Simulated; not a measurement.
# Ni3Sn: tests of the settings

The task here is to estimate one member of a computed series from the others.

Method: DFT PBE, scalar-relativistic, plane waves, PAW for the base; runs at other levels say so in their headings and inputs.

1 further run of the same task is left out (set aside as unsound or not needed).

### The system as given

The structure is cubic, space group Fm-3m (No. 225). The conventional cell has a = 5.980 Å, b = 5.980 Å, c = 5.980 Å, α = 90.00°, β = 90.00°, γ = 90.00°. Ni (site symmetry m-3m) has 8 Ni at 2.59 Å as nearest neighbours. Ni (site symmetry -43m) is surrounded by 4 Ni at 2.59 Å and 4 Sn at 2.59 Å. Around Sn (site symmetry m-3m) lie 8 Ni at 2.59 Å.

As a file:

```
Ni Sn
1.0
     0.00000    2.99000    2.99000
     2.99000    0.00000    2.99000
     2.99000    2.99000    0.00000
Ni Sn
3 1
Direct
  0.50000 0.50000 0.50000
  0.25000 0.25000 0.25000
  0.75000 0.75000 0.75000
  0.00000 0.00000 0.00000
```

The structure comes from the Crystallography Open Database; it is used as listed.

### The base input

Contents of input.yaml:

```yaml
crystal:
  lattice:
    - [0.0, 2.99, 2.99]
    - [2.99, 0.0, 2.99]
    - [2.99, 2.99, 0.0]
  atoms:
    - { symbol: Ni, position: [0.5, 0.5, 0.5] }
    - { symbol: Ni, position: [0.25, 0.25, 0.25] }
    - { symbol: Ni, position: [0.75, 0.75, 0.75] }
    - { symbol: Sn, position: [0.0, 0.0, 0.0] }
basis:
  ecutwfc: 420
kpoints:
  mp_grid: { grid: [12, 12, 12] }
hamiltonian:
  xc: pbe
scf:
  occupations: { method: gaussian, width: 0.1 }
output:
  forces: true
  stress: true
  eigenvalues: true
  populations: true
  write_density: true
  write_potential: true
  elf: true
  volumetric_format: npy
```

It was run beforehand and gave: -5885.9633 eV/atom at zero smearing, pressure -3.26 GPa, largest force 0.000 eV/Å, no gap on the mesh, in 7 SCF cycles and 7.8 s.

The first run:

Contents of input.yaml:

```yaml
crystal:
  lattice:
    - [0.0, 2.99, 2.99]
    - [2.99, 0.0, 2.99]
    - [2.99, 2.99, 0.0]
  atoms:
    - { symbol: Ni, position: [0.5, 0.5, 0.5] }
    - { symbol: Ni, position: [0.25, 0.25, 0.25] }
    - { symbol: Ni, position: [0.75, 0.75, 0.75] }
    - { symbol: Sn, position: [0.0, 0.0, 0.0] }
basis:
  ecutwfc: 420
kpoints:
  mp_grid: { grid: [12, 12, 12] }
hamiltonian:
  xc: lda
scf:
  occupations: { method: gaussian, width: 0.1 }
output:
  forces: true
  stress: true
  eigenvalues: true
  write_density: true
  write_potential: true
  elf: true
  volumetric_format: npy
relax:
  adjacent_minimum: "off"
  f_tol: 0.01
  max_steps: 60
  cell: { stress_tol: 0.05 }
```

Launch:

```
> dft run input.yaml --threads 1 --pin off --max-ram 2560MiB --backend cpu --events-out ev --progress --plain --runs-dir out
```

Steps of the session up to this table: Relaxation, functional: LDA; Relaxation, functional: PBEsol; Relaxation, functional: PBE; Relaxation, functional: r2SCAN.

One of the session's tables, all rows but one given; the rest of the session is left out.

It belongs to the step «The sweep of the functional of a full relaxation side by side». 

| functional | a (Å) | volume (Å³/atom) |
| --- | --- | --- |
| LDA | ? | ? |
| PBEsol | 5.846 | 12.49 |
| PBE | 5.938 | 13.09 |
| r2SCAN | 5.864 | 12.61 |

Q: Estimate the row for LDA from the others.

**Answer.** a (Å): 5.784; volume (Å³/atom): 12.09. In the column «a (Å)» it is the lowest.

Caveats from the session: The reported cell holds thermal expansion and zero-point motion, which these runs lack, so a slightly small volume is expected. The final runs have no spin polarisation, so no magnetic state was tried and one may lie lower.

Wall-clock times with 4 atoms in the input, where recorded: PBE single point, 8.7 s; PBE cell relaxation, 25 s; PBEsol cell relaxation, 29 s; LDA cell relaxation, 34 s; r2SCAN cell relaxation, 85 s. They ran on one thread of AMD EPYC 7R43 (Zen 3) or Intel Xeon Platinum 8375C (Ice Lake). This isn't a like-for-like benchmark. The hosts were shared, and the program was a development build.
